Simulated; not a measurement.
# SrN2O6: checks on the settings of a gradient run

More tests of how the quadrupolar parameters of SrN2O6 respond to changes of cell, atoms or settings. The cell is a COD entry. Its positions were relaxed in an earlier run. Planned: a check of lower_state_search; a check of kind.

Method: DFT, PBE, plane-wave PAW, default files, scalar-relativistic, as far as a step names no other.

## (1) The structure to begin with

It takes space group Pa-3 (No. 205, cubic). Conventional cell: a = 7.810 Å, b = 7.810 Å, c = 7.810 Å, α = 90.00°, β = 90.00°, γ = 90.00°. Sr (site symmetry -3) has 12 O at 2.72 to 2.85 Å as nearest neighbours. N (site symmetry 3) is surrounded by 3 O at 1.26 Å. Around O (site symmetry 1) lie 1 N at 1.26 Å.

As a file:

```
CELL_PARAMETERS angstrom
7.81000 0.00000 0.00000
0.00000 7.81000 0.00000
0.00000 0.00000 7.81000
ATOMIC_POSITIONS crystal
Sr 0.00000 0.00000 0.00000
Sr 0.50000 0.00000 0.50000
Sr 0.50000 0.50000 0.00000
Sr 0.00000 0.50000 0.50000
N 0.34382 0.34382 0.34382
N 0.15618 0.65618 0.84382
N 0.84382 0.15618 0.65618
N 0.65618 0.84382 0.15618
N 0.65618 0.65618 0.65618
N 0.84382 0.34382 0.15618
N 0.15618 0.84382 0.34382
N 0.34382 0.15618 0.84382
O 0.27234 0.28334 0.47534
O 0.22766 0.71666 0.97534
O 0.77234 0.21666 0.52466
O 0.72766 0.78334 0.02466
O 0.47534 0.27234 0.28334
O 0.97534 0.22766 0.71666
O 0.52466 0.77234 0.21666
O 0.02466 0.72766 0.78334
O 0.28334 0.47534 0.27234
O 0.71666 0.97534 0.22766
O 0.21666 0.52466 0.77234
O 0.78334 0.02466 0.72766
O 0.72766 0.71666 0.52466
O 0.77234 0.28334 0.02466
O 0.22766 0.78334 0.47534
O 0.27234 0.21666 0.97534
O 0.52466 0.72766 0.71666
O 0.02466 0.77234 0.28334
O 0.47534 0.22766 0.78334
O 0.97534 0.27234 0.21666
O 0.71666 0.52466 0.72766
O 0.28334 0.02466 0.77234
O 0.78334 0.47534 0.22766
O 0.21666 0.97534 0.27234
```

The earlier run gave: gap on the mesh 3.82 eV, largest force 0.003 eV/Å, pressure 1.4 GPa.

The printed gradients, by site:

| site | atoms | first shell | V_zz (10²¹ V/m²) | η | C_Q (MHz) |
| --- | --- | --- | --- | --- | --- |
| Sr | 1, 2, 3, 4 | 12 O at 2.72–2.85 Å | -2.51 | 0.00 | -18.5 (⁸⁷Sr) |
| N | 5, 6, 7, 8, … | 3 O at 1.26 Å | -1.27 | 0.00 | -0.630 (¹⁴N) |
| O | 13, 14, 15, 16, … | 1 N at 1.26 Å; also 2 Sr at 2.72–2.85 Å | 20.6 | 0.68 | -12.8 (¹⁷O) |

Conventions: |V_zz| ≥ |V_yy| ≥ |V_xx|, η = (V_xx − V_yy)/V_zz, C_Q = eQV_zz/h. Nuclear quadrupole moments: year-2017 set (Pyykkö).

## (2) Trying other settings (scf.lower_state_search = light)

The input, input.yaml:

```yaml
crystal:
  lattice:
    - [7.81, 0.0, 0.0]
    - [0.0, 7.81, 0.0]
    - [0.0, 0.0, 7.81]
  atoms:
    - { symbol: Sr, position: [0.0, 0.0, 0.0] }
    - { symbol: Sr, position: [0.5, 0.0, 0.5] }
    - { symbol: Sr, position: [0.5, 0.5, 0.0] }
    - { symbol: Sr, position: [0.0, 0.5, 0.5] }
    - { symbol: "N", position: [0.3438207936, 0.3438207936, 0.3438207936] }
    - { symbol: "N", position: [0.1561792064, 0.6561792064, 0.8438207936] }
    - { symbol: "N", position: [0.8438207936, 0.1561792064, 0.6561792064] }
    - { symbol: "N", position: [0.6561792064, 0.8438207936, 0.1561792064] }
    - { symbol: "N", position: [0.6561792064, 0.6561792064, 0.6561792064] }
    - { symbol: "N", position: [0.8438207936, 0.3438207936, 0.1561792064] }
    - { symbol: "N", position: [0.1561792064, 0.8438207936, 0.3438207936] }
    - { symbol: "N", position: [0.3438207936, 0.1561792064, 0.8438207936] }
    - { symbol: O, position: [0.2723422628, 0.2833380288, 0.4753413542] }
    - { symbol: O, position: [0.2276577372, 0.7166619712, 0.9753413542] }
    - { symbol: O, position: [0.7723422628, 0.2166619712, 0.5246586458] }
    - { symbol: O, position: [0.7276577372, 0.7833380288, 0.0246586458] }
    - { symbol: O, position: [0.4753413542, 0.2723422628, 0.2833380288] }
    - { symbol: O, position: [0.9753413542, 0.2276577372, 0.7166619712] }
    - { symbol: O, position: [0.5246586458, 0.7723422628, 0.2166619712] }
    - { symbol: O, position: [0.0246586458, 0.7276577372, 0.7833380288] }
    - { symbol: O, position: [0.2833380288, 0.4753413542, 0.2723422628] }
    - { symbol: O, position: [0.7166619712, 0.9753413542, 0.2276577372] }
    - { symbol: O, position: [0.2166619712, 0.5246586458, 0.7723422628] }
    - { symbol: O, position: [0.7833380288, 0.0246586458, 0.7276577372] }
    - { symbol: O, position: [0.7276577372, 0.7166619712, 0.5246586458] }
    - { symbol: O, position: [0.7723422628, 0.2833380288, 0.0246586458] }
    - { symbol: O, position: [0.2276577372, 0.7833380288, 0.4753413542] }
    - { symbol: O, position: [0.2723422628, 0.2166619712, 0.9753413542] }
    - { symbol: O, position: [0.5246586458, 0.7276577372, 0.7166619712] }
    - { symbol: O, position: [0.0246586458, 0.7723422628, 0.2833380288] }
    - { symbol: O, position: [0.4753413542, 0.2276577372, 0.7833380288] }
    - { symbol: O, position: [0.9753413542, 0.2723422628, 0.2166619712] }
    - { symbol: O, position: [0.7166619712, 0.5246586458, 0.7276577372] }
    - { symbol: O, position: [0.2833380288, 0.0246586458, 0.7723422628] }
    - { symbol: O, position: [0.7833380288, 0.4753413542, 0.2276577372] }
    - { symbol: O, position: [0.2166619712, 0.9753413542, 0.2723422628] }
kpoints:
  mp_grid: { grid: [3, 3, 3] }
scf:
  occupations: { method: fermi_dirac, width: 0.02 }
  lower_state_search: light
hamiltonian:
  xc: pbe
  pseudopotentials: { kind: paw }
output:
  forces: true
  stress: true
  populations: true
  efg:
    quadrupole_moments_barn: { Sr: 0.305, "N": 0.02044, O: -0.02558 }
    contact_densities: true
```

The run is started by

```sh
$ dft run input.yaml --threads 1 --pin off --max-ram 3072MiB --backend cpu --events-out ev --progress --plain --runs-dir out
```

The log of the run:

```text
Warning: RAYON_NUM_THREADS=1 ignored (pool sized by the plan → 1); use --threads N
Sr: output.efg is read without spin–orbit coupling, which moves field gradients at and beside such atoms by some per cent and up to a factor of two; PAW files take it under magnetization.noncollinear and magnetization.spin_orbit
Engine: dft, x86_64-unknown-linux-gnu
Pseudopotentials: kind: paw
Pseudopotential: Sr, paw, valence charge 10, recommended cutoff 420 eV (normal), Sr.paw
Pseudopotential: N, paw, valence charge 5, recommended cutoff 420 eV (normal), N.paw
Pseudopotential: O, paw, valence charge 6, recommended cutoff 420 eV (normal), O.paw
Functional definition: PBE
  parameter kappa = 0.804
  parameter beta = 0.06672455060314922
  exchange = pbe_x(kappa = kappa, mu = beta*pi^2/3)
  correlation = pbe_c(beta = beta)
Crystal: 36 atoms, lattice volume = 476.380 Å³
Basis set: ecut = 420 eV, 9315 PW (Γ), exchange–correlation on 108×108×108 points (8 copies of the dense FFT grid, shifted against one another)
Bands: 148, of which v1, the nominal top of the filled ones, is band 112 counted from 1 (111 counted from 0)
Symmetry: 24 space group operations
Space group: Pa-3 (ITA 205), of the structure as read, at distance tolerance 7.8e-5 Å
k-points: 4 of 27
Non-local potential: Sr, projectors of the file, l = 0: 3, l = 1: 2, l = 2: 2
Non-local potential: N, projectors of the file, l = 0: 2, l = 1: 2, l = 2: 1
Non-local potential: O, projectors of the file, l = 0: 2, l = 1: 2, l = 2: 1
PAW form: soft (Blöchl's): semilocal exchange-correlation on the pseudo side does not see the compensation charge
PAW one-centre angular grid: Sr, 110 points (default); XC on 64 Gauss nodes
PAW one-centre angular grid: N, 110 points (default); XC on 64 Gauss nodes
PAW one-centre angular grid: O, 110 points (default); XC on 64 Gauss nodes
Initial density: superposition of atomic densities (neutral atoms: chi_scale 0, normalization atom), corrected by the library's trained network
Initial wavefunctions: pseudopotential atomic-orbital guess
Functional: x = pbe(κ = 0.804, μ = 0.2195149727645171), c = pbe(β = 0.06672455060314922)
SCF iter   1: F=—  HF=-30847.991783 eV  |F-HF|=—  |Δ(HF+E_count)|=         —  Δρ=2.70e-3  dr2=1.48e-2  ethr=1.77e-3  ⟨swp⟩=8.0  Hψ=3074  notcnv=0  defer=48
preconditioner: auto → Resta (q_TF=auto, 2.406 Å⁻¹)  ε∞=3.2  [insulator: Δε(μ)=3.801 eV  Ē_g=16.779 eV  σ=0.020 eV  W_gap=1.00  n_scr=92 (ndim 8)  ℏωp=25.0 eV  f_vac=0.137  D(μ)=0.00/eV (n_scr^D=0)  ε∞_Penn≈3.2]
SCF iter   2: F=—  HF=-30848.005889 eV  |F-HF|=—  |Δ(HF+E_count)|=   1.41e-2  Δρ=1.46e-3  dr2=3.63e-3  ethr=6.62e-6  ⟨swp⟩=3.0  Hψ=1254  notcnv=0  defer=112
SCF iter   3: F=—  HF=-30848.009813 eV  |F-HF|=—  |Δ(HF+E_count)|=   3.92e-3  Δρ=6.39e-4  dr2=1.23e-3  ethr=1.62e-6  ⟨swp⟩=2.0  Hψ=944  notcnv=0  defer=112
SCF iter   4: F=—  HF=-30848.010014 eV  |F-HF|=—  |Δ(HF+E_count)|=   2.01e-4  Δρ=1.43e-4  dr2=1.00e-4  ethr=5.49e-7  ⟨swp⟩=2.0  Hψ=807  notcnv=0  defer=112
SCF iter   5: F=—  HF=-30848.010092 eV  |F-HF|=—  |Δ(HF+E_count)|=   7.83e-5  Δρ=5.69e-5  dr2=1.59e-5  ethr=4.48e-8  ⟨swp⟩=2.0  Hψ=765  notcnv=0  defer=112
SCF iter   6: F=—  HF=-30848.011803 eV  |F-HF|=—  |Δ(HF+E_count)|=   1.71e-3  Δρ=1.25e-5  dr2=4.39e-7  ethr=7.09e-9  ⟨swp⟩=2.0  Hψ=815  notcnv=0  defer=112
SCF iter   7: F=-30848.011803 eV  HF=-30848.011803 eV  |F-HF|=4.69e-8  |Δ(HF+E_count)|=   1.80e-7  Δρ=3.07e-6  dr2=3.43e-8  ethr=4.46e-11  ⟨swp⟩=15.0  Hψ=3575  notcnv=0
SCF 1 converged in 7 iterations: F = -30848.011803 eV  dr2 = 3.43e-8
SCF converged after 7 iterations
Free energy (F): -30848.011803 eV
Harris-Foulkes:  -30848.011803 eV  (|F-HF|=4.69e-8)
Internal energy: -30848.011803 eV  (E = F + TS)
E sigma→0 (E₀):  -30848.011803 eV
Fermi energy:    4.720868 eV
--- Per-component energies (eV) ---
  E_band       = -1593.692263
  E_kinetic    = 6222.106735
  E_local      = -16470.028826  (includes V_loc(G=0)·N_el)
  E_nonlocal   = 2328.129372
  E_hartree    = 5489.589511
  E_xc         = -2920.044509
  E_vxc        = -3484.705100  (∫ρ·V_xc dr)
  E_paw        = -15585.928986  (= ΣΔE_a)
  E_vpaw       = -1168.432942  (= ΣTr[D̂ρ^β])
  E_aug_tail   = 0.058416  (compensation charges beyond the density's cutoff)
  E_ewald      = -9911.893516
  E_smearing   = -0.000000  (= −TS)
  E_closure    = -0.000000  (closes the sum)
  Σ components = -30848.011803   (vs F -30848.011803, Δ=0.00e0)
--- Forces (eV/Å), atoms counted from 1 ---
  atom   1  Sr     0.00000000    -0.00000000    -0.00000000
  atom   2  Sr     0.00000000    -0.00000000     0.00000000
  atom   3  Sr     0.00000000     0.00000000    -0.00000000
  atom   4  Sr     0.00000000     0.00000000    -0.00000000
  atom   5  N     -0.00053350    -0.00053350    -0.00053350
  atom   6  N      0.00053350     0.00053350    -0.00053350
  atom   7  N     -0.00053350     0.00053350     0.00053350
  atom   8  N      0.00053350    -0.00053350     0.00053350
  atom   9  N      0.00053350     0.00053350     0.00053350
  atom  10  N     -0.00053350    -0.00053350     0.00053350
  atom  11  N      0.00053350    -0.00053350    -0.00053350
  atom  12  N     -0.00053350     0.00053350    -0.00053350
  atom  13  O     -0.00173770    -0.00095968     0.00166807
  atom  14  O      0.00173770     0.00095968     0.00166807
  atom  15  O     -0.00173770     0.00095968    -0.00166807
  atom  16  O      0.00173770    -0.00095968    -0.00166807
  atom  17  O      0.00166807    -0.00173770    -0.00095968
  atom  18  O      0.00166807     0.00173770     0.00095968
  atom  19  O     -0.00166807    -0.00173770     0.00095968
  atom  20  O     -0.00166807     0.00173770    -0.00095968
  atom  21  O     -0.00095968     0.00166807    -0.00173770
  atom  22  O      0.00095968     0.00166807     0.00173770
  atom  23  O      0.00095968    -0.00166807    -0.00173770
  atom  24  O     -0.00095968    -0.00166807     0.00173770
  atom  25  O      0.00173770     0.00095968    -0.00166807
  atom  26  O     -0.00173770    -0.00095968    -0.00166807
  atom  27  O      0.00173770    -0.00095968     0.00166807
  atom  28  O     -0.00173770     0.00095968     0.00166807
  atom  29  O     -0.00166807     0.00173770     0.00095968
  atom  30  O     -0.00166807    -0.00173770    -0.00095968
  atom  31  O      0.00166807     0.00173770    -0.00095968
  atom  32  O      0.00166807    -0.00173770     0.00095968
  atom  33  O      0.00095968    -0.00166807     0.00173770
  atom  34  O     -0.00095968    -0.00166807    -0.00173770
  atom  35  O     -0.00095968     0.00166807     0.00173770
  atom  36  O      0.00095968     0.00166807    -0.00173770
  max |Σ_I F_I| component: 1.73e-18 eV/Å
--- Stress (GPa, compression-positive) ---
        1.449547      -0.000000       0.000000
       -0.000000       1.449547       0.000000
        0.000000       0.000000       1.449547
  P = ⅓ Tr σ = 1.4495 GPa (14.495 kbar)
--- PAW observables at the nuclei: V_zz in 10²¹ V/m², potentials from the cell's mean, atoms counted from 1 ---
  atom   1  Sr V_zz =    -2.504610   η = 0.0000   by run symmetry: allowed   C_q = -18.4712 MHz
            electrostatic potential = -5505.193836 V   contact ρ = 401060.580303 e/Å³
  atom   2  Sr V_zz =    -2.504610   η = 0.0000   by run symmetry: allowed   C_q = -18.4712 MHz
            electrostatic potential = -5505.193836 V   contact ρ = 401060.580303 e/Å³
  atom   3  Sr V_zz =    -2.504610   η = 0.0000   by run symmetry: allowed   C_q = -18.4712 MHz
            electrostatic potential = -5505.193836 V   contact ρ = 401060.580303 e/Å³
  atom   4  Sr V_zz =    -2.504610   η = 0.0000   by run symmetry: allowed   C_q = -18.4712 MHz
            electrostatic potential = -5505.193836 V   contact ρ = 401060.580303 e/Å³
  atom   5  N  V_zz =    -1.274295   η = 0.0000   by run symmetry: allowed   C_q = -0.6298 MHz
            electrostatic potential = -503.327152 V   contact ρ = 1412.941399 e/Å³
  atom   6  N  V_zz =    -1.274295   η = 0.0000   by run symmetry: allowed   C_q = -0.6298 MHz
            electrostatic potential = -503.327152 V   contact ρ = 1412.941399 e/Å³
  atom   7  N  V_zz =    -1.274295   η = 0.0000   by run symmetry: allowed   C_q = -0.6298 MHz
            electrostatic potential = -503.327152 V   contact ρ = 1412.941399 e/Å³
  atom   8  N  V_zz =    -1.274295   η = 0.0000   by run symmetry: allowed   C_q = -0.6298 MHz
            electrostatic potential = -503.327152 V   contact ρ = 1412.941399 e/Å³
  atom   9  N  V_zz =    -1.274295   η = 0.0000   by run symmetry: allowed   C_q = -0.6298 MHz
            electrostatic potential = -503.327152 V   contact ρ = 1412.941399 e/Å³
  atom  10  N  V_zz =    -1.274295   η = 0.0000   by run symmetry: allowed   C_q = -0.6298 MHz
            electrostatic potential = -503.327152 V   contact ρ = 1412.941399 e/Å³
  atom  11  N  V_zz =    -1.274295   η = 0.0000   by run symmetry: allowed   C_q = -0.6298 MHz
            electrostatic potential = -503.327152 V   contact ρ = 1412.941399 e/Å³
  atom  12  N  V_zz =    -1.274295   η = 0.0000   by run symmetry: allowed   C_q = -0.6298 MHz
            electrostatic potential = -503.327152 V   contact ρ = 1412.941399 e/Å³
  atom  13  O  V_zz =   +20.640989   η = 0.6822   by run symmetry: allowed   C_q = -12.7669 MHz
            electrostatic potential = -618.062736 V   contact ρ = 2159.889504 e/Å³
  atom  14  O  V_zz =   +20.640989   η = 0.6822   by run symmetry: allowed   C_q = -12.7669 MHz
            electrostatic potential = -618.062736 V   contact ρ = 2159.889504 e/Å³
  atom  15  O  V_zz =   +20.640989   η = 0.6822   by run symmetry: allowed   C_q = -12.7669 MHz
            electrostatic potential = -618.062736 V   contact ρ = 2159.889504 e/Å³
  atom  16  O  V_zz =   +20.640989   η = 0.6822   by run symmetry: allowed   C_q = -12.7669 MHz
            electrostatic potential = -618.062736 V   contact ρ = 2159.889504 e/Å³
  atom  17  O  V_zz =   +20.640989   η = 0.6822   by run symmetry: allowed   C_q = -12.7669 MHz
            electrostatic potential = -618.062736 V   contact ρ = 2159.889504 e/Å³
  atom  18  O  V_zz =   +20.640989   η = 0.6822   by run symmetry: allowed   C_q = -12.7669 MHz
            electrostatic potential = -618.062736 V   contact ρ = 2159.889504 e/Å³
  atom  19  O  V_zz =   +20.640989   η = 0.6822   by run symmetry: allowed   C_q = -12.7669 MHz
            electrostatic potential = -618.062736 V   contact ρ = 2159.889504 e/Å³
  atom  20  O  V_zz =   +20.640989   η = 0.6822   by run symmetry: allowed   C_q = -12.7669 MHz
            electrostatic potential = -618.062736 V   contact ρ = 2159.889504 e/Å³
  atom  21  O  V_zz =   +20.640989   η = 0.6822   by run symmetry: allowed   C_q = -12.7669 MHz
            electrostatic potential = -618.062736 V   contact ρ = 2159.889504 e/Å³
  atom  22  O  V_zz =   +20.640989   η = 0.6822   by run symmetry: allowed   C_q = -12.7669 MHz
            electrostatic potential = -618.062736 V   contact ρ = 2159.889504 e/Å³
  atom  23  O  V_zz =   +20.640989   η = 0.6822   by run symmetry: allowed   C_q = -12.7669 MHz
            electrostatic potential = -618.062736 V   contact ρ = 2159.889504 e/Å³
  atom  24  O  V_zz =   +20.640989   η = 0.6822   by run symmetry: allowed   C_q = -12.7669 MHz
            electrostatic potential = -618.062736 V   contact ρ = 2159.889504 e/Å³
  atom  25  O  V_zz =   +20.640989   η = 0.6822   by run symmetry: allowed   C_q = -12.7669 MHz
            electrostatic potential = -618.062736 V   contact ρ = 2159.889504 e/Å³
  atom  26  O  V_zz =   +20.640989   η = 0.6822   by run symmetry: allowed   C_q = -12.7669 MHz
            electrostatic potential = -618.062736 V   contact ρ = 2159.889504 e/Å³
  atom  27  O  V_zz =   +20.640989   η = 0.6822   by run symmetry: allowed   C_q = -12.7669 MHz
            electrostatic potential = -618.062736 V   contact ρ = 2159.889504 e/Å³
  atom  28  O  V_zz =   +20.640989   η = 0.6822   by run symmetry: allowed   C_q = -12.7669 MHz
            electrostatic potential = -618.062736 V   contact ρ = 2159.889504 e/Å³
  atom  29  O  V_zz =   +20.640989   η = 0.6822   by run symmetry: allowed   C_q = -12.7669 MHz
            electrostatic potential = -618.062736 V   contact ρ = 2159.889504 e/Å³
  atom  30  O  V_zz =   +20.640989   η = 0.6822   by run symmetry: allowed   C_q = -12.7669 MHz
            electrostatic potential = -618.062736 V   contact ρ = 2159.889504 e/Å³
  atom  31  O  V_zz =   +20.640989   η = 0.6822   by run symmetry: allowed   C_q = -12.7669 MHz
            electrostatic potential = -618.062736 V   contact ρ = 2159.889504 e/Å³
  atom  32  O  V_zz =   +20.640989   η = 0.6822   by run symmetry: allowed   C_q = -12.7669 MHz
            electrostatic potential = -618.062736 V   contact ρ = 2159.889504 e/Å³
  atom  33  O  V_zz =   +20.640989   η = 0.6822   by run symmetry: allowed   C_q = -12.7669 MHz
            electrostatic potential = -618.062736 V   contact ρ = 2159.889504 e/Å³
  atom  34  O  V_zz =   +20.640989   η = 0.6822   by run symmetry: allowed   C_q = -12.7669 MHz
            electrostatic potential = -618.062736 V   contact ρ = 2159.889504 e/Å³
  atom  35  O  V_zz =   +20.640989   η = 0.6822   by run symmetry: allowed   C_q = -12.7669 MHz
            electrostatic potential = -618.062736 V   contact ρ = 2159.889504 e/Å³
  atom  36  O  V_zz =   +20.640989   η = 0.6822   by run symmetry: allowed   C_q = -12.7669 MHz
            electrostatic potential = -618.062736 V   contact ρ = 2159.889504 e/Å³
--- Band table (eV) ---
[... 4 lines left out ...]
--- Löwdin populations: 36 sites ---
  site symbol       q [e]
     0     Sr      8.2983
     1     Sr      8.2983
     2     Sr      8.2983
     3     Sr      8.2983
     4      N      4.1933
     5      N      4.1933
     6      N      4.1933
     7      N      4.1933
     8      N      4.1933
     9      N      4.1933
    10      N      4.1933
    11      N      4.1933
    12      O      6.4531
    13      O      6.4531
    14      O      6.4531
    15      O      6.4531
    16      O      6.4531
    17      O      6.4531
    18      O      6.4531
    19      O      6.4531
    20      O      6.4531
    21      O      6.4531
    22      O      6.4531
    23      O      6.4531
    24      O      6.4531
    25      O      6.4531
    26      O      6.4531
    27      O      6.4531
    28      O      6.4531
    29      O      6.4531
    30      O      6.4531
    31      O      6.4531
    32      O      6.4531
    33      O      6.4531
    34      O      6.4531
    35      O      6.4531
  spilling = 0.010655 (of n_electrons = 224.000000)
```

It took 16 s on 1 thread of Intel Xeon 6975P-C (Granite Rapids), shared host; peak memory 0.88 GiB.

State: gap on the mesh 3.82 eV, largest force 0.003 eV/Å, pressure 1.4 GPa.

What changed since step 1 (V_zz in 10²¹ V/m²):

```
site          atoms  V_zz, PBE relaxed  V_zz, lower_state_search light  η, PBE relaxed  η, lower_state_search light
  Sr     1, 2, 3, …              -2.51                           -2.50            0.00                         0.00
   N     5, 6, 7, …              -1.27                           -1.27            0.00                         0.00
   O  13, 14, 15, …               20.6                            20.6            0.68                         0.68
```

The sizes of the gradients above 0.15 moved by less than 0.1 % at any site. The free energy stayed within 0.1 meV/atom.

(Part 1 of 2 ends here.)
